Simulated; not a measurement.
Clean, relaxed (110) surface of BP, space group F-43m (No. 216) (top face towards +c; atoms held fixed, by place in the list: 1, 2, 3, 4):

```xyz
10
Lattice="3.2078 0.0000 0.0000 0.0000 4.5365 0.0000 0.0000 0.0000 23.4156" Properties=species:S:1:pos:R:3 pbc="T T T"
B     1.6039    2.2683    8.5000
P     0.0000    1.1341    8.5000
B     0.0000    0.0000   10.1039
P     1.6039    3.4024   10.1039
B     1.6039    2.2403   11.7007
P     0.0000    1.1188   11.7124
B     0.0000   -0.0081   13.3337
P     1.6039    3.4196   13.3107
B     1.6039    2.0029   14.5762
P     0.0000    1.0650   15.0633
```

The calculation used an electronic-structure code, DFT r2SCAN, scalar-relativistic, plane waves, PAW. Cutoff 500 eV; k points 8×6×1 on the computed 10-atom cell (Γ-centred); Gaussian smearing, width 0.05 eV; no spin polarisation. A dipole correction removes the field between periodic images along c.

CO is adsorbed on the top face, one adsorbate per 14.6 Å², and relaxed from 2 starting sites (fractions of a and b). The adsorption energy is E(slab + adsorbate) − E(slab) − E(free adsorbate, spin-polarised where open-shell). Heights count from the highest slab atom after relaxation. Δp counts per cell along +c. Bonded neighbours lie within 1.25 times the sum of covalent radii (1.35 for H) and, on that scale, within 12 % of the closest. With the adsorbate the cell is lengthened along c to keep the vacuum.

```json
{"start": "top (P) at (0.00, 0.23)", "ends at": "not bound", "E_ads (eV)": "-0.03", "height (Å)": "3.04", "shortest contact": "", "Δp (e·Å)": "", "whole?": ""}
{"start": "hollow (P-B-P) at (0.50, 0.97)", "ends at": "(0.50, 0.62), 1 bonded neighbour (B)", "E_ads (eV)": "-1.32", "height (Å)": "1.19", "shortest contact": "C–B 1.51 Å", "Δp (e·Å)": "+0.061", "whole?": "yes"}
```

Among the sites tried, the lowest end comes from the hollow (P-B-P) at (0.50, 0.97) start; other sites may lie lower.

Each end is the local minimum or symmetric point that its start leads to. The slab is only 6.4 Å thick, so the energies aren't converged with thickness.

Wall-clock times, where recorded: r2SCAN cell relaxation (2 atoms), 14 s on 2 threads; r2SCAN relaxation (4 runs, 2 to 12 atoms), 96 s to 28 min each on 2 to 4 threads. They ran on various AMD EPYC, Arm Neoverse and Intel Xeon processors (where recorded). Launch command of the longest: `dft run input.yaml --threads 2 --pin off --max-ram 5120MiB --backend cpu --events-out ev --progress --plain --runs-dir out`. Each time covers all that its run computed. Some hosts were shared, and the program was a development build.
